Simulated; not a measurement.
Geometry optimisation: input, command and trajectory.

```yaml
crystal:
  lattice:
    - [0.0, 0.0, 5.2431684049]
    - [3.2183708151, 5.5743817694, 0.0]
    - [-6.4367416303, 0.0, 0.0]
  atoms:
    - { symbol: Mg, position: [0.5144960669, 0.1535871664, 0.3165776431], spin: 0.2 }
    - { symbol: Ga, position: [0.4991348624, 0.1666666667, 0.8333333333] }
    - { symbol: Ga, position: [0.4991348624, 0.6666666667, 0.3333333333] }
    - { symbol: Ga, position: [0.4991348624, 0.6666666667, 0.8333333333] }
    - { symbol: Ga, position: [0.9991348624, 0.3333333333, 0.6666666667] }
    - { symbol: Ga, position: [0.9991348624, 0.3333333333, 0.1666666667] }
    - { symbol: Ga, position: [0.9991348624, 0.8333333333, 0.6666666667] }
    - { symbol: Ga, position: [0.9991348624, 0.8333333333, 0.1666666667] }
    - { symbol: "N", position: [0.8812716814, 0.1602319845, 0.3033463666], spin: 0.2 }
    - { symbol: "N", position: [0.8758651376, 0.1666666667, 0.8333333333] }
    - { symbol: "N", position: [0.8758651376, 0.6666666667, 0.3333333333] }
    - { symbol: "N", position: [0.8758651376, 0.6666666667, 0.8333333333] }
    - { symbol: "N", position: [0.3786394849, 0.3259987885, 0.6585904632], spin: 0.2 }
    - { symbol: "N", position: [0.3666304709, 0.3320392597, 0.1659718379], spin: 0.2 }
    - { symbol: "N", position: [0.3758651376, 0.8333333333, 0.6666666667] }
    - { symbol: "N", position: [0.3583026118, 0.8414398054, 0.1865732869], spin: 0.2 }
  host:
    lattice:
      - [3.2183708151, 0.0, 0.0]
      - [-1.6091854076, 2.7871908847, 0.0]
      - [0.0, 0.0, 5.2431684049]
    atoms:
      - { symbol: Ga, position: [0.6666666667, 0.3333333333, 0.4991348624] }
      - { symbol: Ga, position: [0.3333333333, 0.6666666667, 0.9991348624] }
      - { symbol: "N", position: [0.6666666667, 0.3333333333, 0.8758651376] }
      - { symbol: "N", position: [0.3333333333, 0.6666666667, 0.3758651376] }
basis:
  ecutwfc: 420
  xc_grid: 2
kpoints:
  mp_grid: { grid: [3, 3, 3], shift: [0.0, 0.0, 0.0] }
hamiltonian:
  xc: pbe
scf:
  occupations: { method: gaussian, width: 0.01 }
output:
  forces: true
  stress: false
  eigenvalues: true
  populations: true
  charged_corrections:
    defect_position: [0.49913486, 0.16666667, 0.33333333]
    epsilon: [[10.4941, 0.0, 0.0], [0.0, 10.4941, 0.0], [0.0, 0.0, 11.6913]]
  write_density: true
  write_potential: true
  elf: true
  volumetric_format: npy
magnetization:
  spin_polarized: true
relax:
  adjacent_minimum: "off"
  f_tol: 0.025
  max_steps: 45
```

```bash
dft run input.yaml --threads 4 --pin off --max-ram 8192MiB --backend cpu --events-out ev --progress --plain --runs-dir out
```

Level of theory: DFT PBE, scalar-relativistic, plane waves, PAW.

The cell holds a point defect: Mg on a Ga site (b), neutral.

Of 5 frames 5 are shown, positions in Å and forces in eV/Å; the SCF threshold varies from step to step.

```xyz
16
Lattice="0.0000 0.0000 5.2432 3.2184 5.5744 0.0000 -6.4367 0.0000 0.0000" Properties=species:S:1:pos:R:3:forces:R:3 pbc="T T T" step=1 free_energy_over_end_meV_per_atom=46.00
Mg   -1.5434    0.8562    2.6976   -0.3793    0.9184   -0.7849
Ga   -4.8276    0.9291    2.6170    0.0163    0.3854   -0.2572
Ga    0.0000    3.7163    2.6170    0.0245   -0.4626   -0.2793
Ga   -3.2184    3.7163    2.6170   -0.5776   -0.2970   -0.4979
Ga   -3.2184    1.8581    5.2386    0.8391   -0.5130    0.3580
Ga    0.0000    1.8581    5.2386    0.8083    0.4499    0.5687
Ga   -1.6092    4.6453    5.2386    0.0503    0.0486    0.0317
Ga    1.6092    4.6453    5.2386    0.0145    0.0977   -0.1885
N    -1.4369    0.8932    4.6207   -2.4323   -0.0348    0.8503
N    -4.8276    0.9291    4.5923    0.4687   -0.1242   -0.1631
N     0.0000    3.7163    4.5923   -0.0565    0.1626   -0.3534
N    -3.2184    3.7163    4.5923    0.1506   -0.1616   -0.1796
N    -3.1900    1.8172    1.9853   -0.9372    1.0195   -0.4349
N     0.0003    1.8509    1.9223    1.2664    0.8132    0.4651
N    -1.6092    4.6453    1.9707   -0.3249   -0.0661   -0.0375
N     1.5071    4.6905    1.8786    1.0691   -2.2359    0.9026
16
Lattice="0.0000 0.0000 5.2432 3.2184 5.5744 0.0000 -6.4367 0.0000 0.0000" Properties=species:S:1:pos:R:3:forces:R:3 pbc="T T T" step=2 free_energy_over_end_meV_per_atom=12.12
Mg   -1.5740    0.8859    2.6635   -0.2143    0.4790   -0.5478
Ga   -4.8212    0.9319    2.6086   -0.0182    0.2434   -0.0984
Ga    0.0055    3.7120    2.6127    0.0924   -0.2559   -0.1104
Ga   -3.2029    3.7060    2.6209   -0.6010   -0.0768   -0.3147
Ga   -3.2205    1.8600    5.2407    0.5821   -0.3235    0.1820
Ga   -0.0086    1.8440    5.2441    0.5894    0.3071    0.2579
Ga   -1.5977    4.6428    5.2324   -0.0082   -0.0079   -0.0173
Ga    1.6124    4.6441    5.2610    0.0338    0.0070   -0.2311
N    -1.5216    0.9095    4.6355   -1.3943    0.0117    0.6460
N    -4.8160    0.9246    4.5823    0.0773   -0.0967   -0.0727
N     0.0094    3.7096    4.5842   -0.0980    0.0982   -0.1069
N    -3.2114    3.7151    4.5911    0.1121   -0.0031   -0.1212
N    -3.2365    1.8608    1.9576   -0.3329    0.3855   -0.1409
N     0.0389    1.8734    1.9344    0.5462    0.3260    0.2207
N    -1.6097    4.6436    1.9639   -0.0149   -0.0105   -0.0102
N     1.5719    4.6201    1.9248    0.6468   -1.0826    0.4654
16
Lattice="0.0000 0.0000 5.2432 3.2184 5.5744 0.0000 -6.4367 0.0000 0.0000" Properties=species:S:1:pos:R:3:forces:R:3 pbc="T T T" step=3 free_energy_over_end_meV_per_atom=0.01
Mg   -1.5992    0.9201    2.6210    0.0051    0.0159   -0.0222
Ga   -4.8166    0.9336    2.6111    0.0005    0.0121   -0.0096
Ga    0.0177    3.7038    2.6110    0.0216   -0.0065   -0.0122
Ga   -3.2175    3.7048    2.6105   -0.0063   -0.0096   -0.0036
Ga   -3.2086    1.8522    5.2523    0.0106   -0.0018    0.0166
Ga    0.0114    1.8511    5.2521   -0.0049    0.0020    0.0205
Ga   -1.5987    4.6391    5.2298   -0.0007    0.0013    0.0009
Ga    1.6188    4.6354    5.2515    0.0058    0.0204    0.0188
N    -1.5984    0.9214    4.6738   -0.0070   -0.0022    0.0392
N    -4.8165    0.9186    4.5807   -0.0024   -0.0100   -0.0129
N     0.0059    3.7113    4.5803   -0.0075   -0.0022   -0.0101
N    -3.2037    3.7123    4.5805    0.0014   -0.0054   -0.0167
N    -3.2696    1.8880    1.9473   -0.0135    0.0009   -0.0056
N     0.0731    1.8873    1.9473    0.0011   -0.0011   -0.0070
N    -1.5990    4.6393    1.9625   -0.0042    0.0001   -0.0007
N     1.6185    4.5651    1.9461   -0.0007   -0.0126    0.0046
16
Lattice="0.0000 0.0000 5.2432 3.2184 5.5744 0.0000 -6.4367 0.0000 0.0000" Properties=species:S:1:pos:R:3:forces:R:3 pbc="T T T" step=4 free_energy_over_end_meV_per_atom=0.01
Mg   -1.5992    0.9201    2.6210    0.0066    0.0135   -0.0229
Ga   -4.8166    0.9336    2.6111   -0.0006    0.0126   -0.0093
Ga    0.0177    3.7038    2.6110    0.0237   -0.0067   -0.0127
Ga   -3.2175    3.7048    2.6105   -0.0084   -0.0085   -0.0038
Ga   -3.2086    1.8522    5.2523    0.0108   -0.0018    0.0164
Ga    0.0114    1.8511    5.2521   -0.0045    0.0025    0.0211
Ga   -1.5987    4.6391    5.2298   -0.0004    0.0009    0.0004
Ga    1.6188    4.6354    5.2515    0.0057    0.0198    0.0201
N    -1.5984    0.9214    4.6738   -0.0069   -0.0021    0.0389
N    -4.8165    0.9186    4.5807   -0.0025   -0.0097   -0.0130
N     0.0059    3.7113    4.5803   -0.0073   -0.0023   -0.0099
N    -3.2037    3.7123    4.5805    0.0011   -0.0053   -0.0167
N    -3.2696    1.8880    1.9473   -0.0131    0.0007   -0.0057
N     0.0731    1.8873    1.9473    0.0009   -0.0009   -0.0067
N    -1.5990    4.6393    1.9625   -0.0041   -0.0001   -0.0009
N     1.6185    4.5651    1.9461   -0.0010   -0.0126    0.0049
16
Lattice="0.0000 0.0000 5.2432 3.2184 5.5744 0.0000 -6.4367 0.0000 0.0000" Properties=species:S:1:pos:R:3:forces:R:3 pbc="T T T" step=5 free_energy_over_end_meV_per_atom=0.00
Mg   -1.5989    0.9220    2.6207    0.0002    0.0004   -0.0018
Ga   -4.8171    0.9333    2.6101   -0.0002   -0.0006    0.0008
Ga    0.0197    3.7037    2.6101    0.0000    0.0003    0.0012
Ga   -3.2176    3.7039    2.6101    0.0001   -0.0001    0.0005
Ga   -3.2092    1.8520    5.2531   -0.0004    0.0000    0.0006
Ga    0.0116    1.8517    5.2531    0.0005    0.0015    0.0001
Ga   -1.5990    4.6385    5.2288    0.0015   -0.0006    0.0010
Ga    1.6194    4.6366    5.2532   -0.0001    0.0010   -0.0001
N    -1.5989    0.9218    4.6771   -0.0004    0.0008    0.0002
N    -4.8171    0.9178    4.5795   -0.0008   -0.0012   -0.0011
N     0.0063    3.7114    4.5795    0.0002    0.0001   -0.0013
N    -3.2042    3.7116    4.5795   -0.0003   -0.0009   -0.0015
N    -3.2710    1.8877    1.9470    0.0008   -0.0007    0.0007
N     0.0734    1.8875    1.9471   -0.0013   -0.0004    0.0002
N    -1.5989    4.6385    1.9617    0.0000    0.0000    0.0005
N     1.6194    4.5655    1.9471    0.0004    0.0004    0.0001
```

It took 2.7 min on 4 threads of AMD EPYC (Zen 3) (shared host), peak memory 0.91 GiB.